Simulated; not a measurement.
**MgCl2: a single-point run**

The task is a single-point run on MgCl2. The structure is shown as the input types it.

Program: an electronic-structure code. Level of theory: density functional or hybrid calculation with the settings of its input, plane waves (as first typed). These are calculated values, not measurements.

4 further runs of the same task are left out: 1 for a known fault of the program, 3 that didn't finish.

## Step 1: The system as given

It takes space group P-3m1 (No. 164, trigonal). The conventional cell has a = 3.623 Å, b = 3.623 Å, c = 5.837 Å, α = 90.00°, β = 90.00°, γ = 120.00°. Mg (site symmetry -3m) is surrounded by 6 Cl at 2.50 Å. Around Cl (site symmetry 3m) lie 3 Mg at 2.50 Å.

As a file:

```xyz
3
Lattice="3.6233 0.0000 0.0000 -1.8116 3.1378 0.0000 0.0000 0.0000 5.8375" Properties=species:S:1:pos:R:3 pbc="T T T"
Mg    0.0000    0.0000    0.0000
Cl    0.0000    2.0919    1.3685
Cl    1.8116    1.0459    4.4690
```

## Step 2: Input and run

The input, input.yaml:

```yaml
crystal:
  lattice:
    - [3.6232578154, 0.0, 0.0]
    - [-1.8116289077, 3.1378333126, 0.0]
    - [0.0, 0.0, 5.8374516199]
  atoms:
    - { symbol: Mg, position: [0.0, 0.0, 0.0] }
    - { symbol: Cl, position: [0.3333333333, 0.6666666667, 0.2344268839] }
    - { symbol: Cl, position: [0.6666666667, 0.3333333333, 0.7655731161] }
kpoints:
  mp_grid: { grid: [6, 6, 4] }
hamiltonian:
  xc: pbe
scf:
  occupations: { method: fixed }
  n_extra_bands: 4
  convergence: { dr2_threshold: 0.01 }
  max_iter: 83
output:
  forces: true
  stress: true
  eigenvalues: true
```

Launch:

```
$ dft run input.yaml --threads 4 --pin off --max-ram 3686MiB --backend cpu --events-out ev --progress --plain --runs-dir out
```

Q: Will this input give a usable result? If not, why, and what should change?

This run ends as converged, with warnings (force scf threshold loose, stress scf threshold loose). Its log warns: «scf.convergence.dr2_threshold = 1e-2 eV is looser than this run's default, which is 1e-7 eV or tighter. The error in the forces grows as the threshold's square root ...»

The threshold asked is loose, but the program put off the close and ended at dr2 = 3.3e-10, so little accuracy was lost here.

Run again and compare: delete scf.convergence.dr2_threshold (the default then holds).

Two timed runs behind this (inputs of 3 atoms) needed 0.3 s of wall time each, on 4 threads (processor not recorded). Of these: PBE single point, 0.3 s. The program was a development build.
